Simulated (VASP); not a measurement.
# Vacuum levels of a slab or layer: SCF threshold EDIFF (eV) in 8 series

VASP 6.6.1, vacuum levels of a slab or layer. Wanted: face levels within 0.04 eV; energy within 2 meV/atom; forces within 0.02 eV/Å.

For each material the setting was tightened step by step while the others stayed fixed. A value counts as enough if it and every tighter one keep the quantity within half of the tolerance of the tightest run.

In 8 of the 8 series the face levels asks for a tighter value than the energy.

| Material | Functional | Face levels: SCF threshold EDIFF (eV) | Energy: SCF threshold EDIFF (eV) | Forces: SCF threshold EDIFF (eV) |
|---|---|---|---|---|
| AlN (slab) | LDA | 0.0001 | ≤ 0.001 | 1e-5 |
| GaN (slab) | LDA | 1e-5 | 0.0001 | 1e-5 |
| AlN (slab) | PBEsol | 1e-5 | ≤ 0.001 | 1e-5 |
| BeTe (slab) | PBEsol | 0.0001 | ≤ 0.001 | 0.0001 |
| GaP (slab) | LDA | 0.0001 | ≤ 0.001 | 0.0001 |
| BP (slab) | LDA | 0.0001 | ≤ 0.001 | 0.0001 |
| BeS (slab) | PBEsol | 1e-5 | ≤ 0.001 | 0.0001 |
| GaSb (slab) | LDA | 0.0001 | ≤ 0.001 | ≤ 0.001 |

A ≤ means that even the loosest run tried was enough; a > means that the value before the tightest run was still off, so the need isn't settled.

## The tuned input of one series: GaN (slab), vacuum levels of a slab or layer

LDA; PAW potentials Ga_d, N (LDA set).

INCAR:
```
SYSTEM = GaN
PREC = Normal
ENCUT = 600
EDIFF = 1E-5
ISMEAR = 0
SIGMA = 0.1
LREAL = .False.
LASPH = .True.
ALGO = Fast
NELM = 150
LWAVE = .False.
LCHARG = .False.
GGA = CA
KPAR = 4
LVHAR = .True.
LVACPOTAV = .True.
LDIPOL = .True.
IDIPOL = 3
DIPOL = 0.5 0.5 0.5
AMIN = 0.01
```

KPOINTS:
```
Automatic mesh
0
Gamma
  11 11 1
  0 0 0
```

POSCAR:
```
GaN
1.0
    3.1567723004      0.0000000000      0.0000000000
   -1.5783861502      2.7338450060      0.0000000000
    0.0000000000      0.0000000000     18.3584405891
Ga N
4 4
Direct
    0.6666666700      0.3333333300      0.3070359998
    0.3333333300      0.6666666700      0.4472392375
    0.6666666700      0.3333333300      0.5874424752
    0.3333333300      0.6666666700      0.7276457128
    0.6666666700      0.3333333300      0.4125575248
    0.3333333300      0.6666666700      0.2723542872
    0.6666666700      0.3333333300      0.6929640002
    0.3333333300      0.6666666700      0.5527607625
```

Commands:
```
cat potpaw_LDA.64/Ga_d/POTCAR potpaw_LDA.64/N/POTCAR > POTCAR
mpirun -np 4 vasp_std > vasp.out
```

Wall time of the runs with 4 to 8 atoms in the input: PBEsol relaxation (3 runs), 7.4 to 22 min each; LDA relaxation (5 runs), 6.7 to 40 min each. They ran on 4 MPI ranks of various Intel Xeon processors. This isn't a like-for-like benchmark. The hosts were shared with other jobs, which can slow a run.
